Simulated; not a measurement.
NiPt:

```xyz
2
Lattice="2.7099 0.0000 0.0000 0.0000 2.7099 0.0000 0.0000 0.0000 3.5783" Properties=species:S:1:pos:R:3 pbc="T T T"
Pt    0.0000    0.0000    0.0000
Ni    1.3550    1.3550    1.7892
```

The cell comes from a database or a generator and needn't be the stable form of this composition.

Base run:

- Program: an electronic-structure code
- Functional: PBE
- Potentials or basis: built-in PAW
- Cutoff: 420 eV (not typed: the program's choice for these potentials)
- k mesh: 10 × 10 × 8
- Occupations: fermi-dirac, width 0.05 eV
- Spin: collinear spin, ferromagnetic start
- Starting moments: [0.0, 1.0] μB

Its results: band gap on the k mesh none (metal or under the smearing width); pressure 4.8 GPa.

After a change of settings the same cell gave: band gap on the k mesh none (metal or under the smearing width); pressure 3.0 GPa. Which change was it?
A. spin from collinear spin, ferromagnetic start to collinear spin, random start; moments at the start from [0.0, 1.0] to [0.0, 0.81]
B. functional from PBE to r2SCAN; cutoff from 420 eV (not typed: the program's choice for these potentials) to 500 eV (not typed: the program's choice for these potentials)
C. moments at the start from [0.0, 1.0] to [0.0, 2.5]
D. spin from collinear spin, ferromagnetic start to no spin polarisation

D.

Wall-clock times with 2 atoms in the input: PBE single point (5 runs), 3.3 to 9.2 s each; r2SCAN band structure, 26 s. They ran on 2 threads of Arm Neoverse V1 or Intel Xeon Platinum 8259CL (Skylake/Cascade Lake). The times give a sense of scale, and aren't a controlled comparison. The hosts were shared, and the program was a development build.
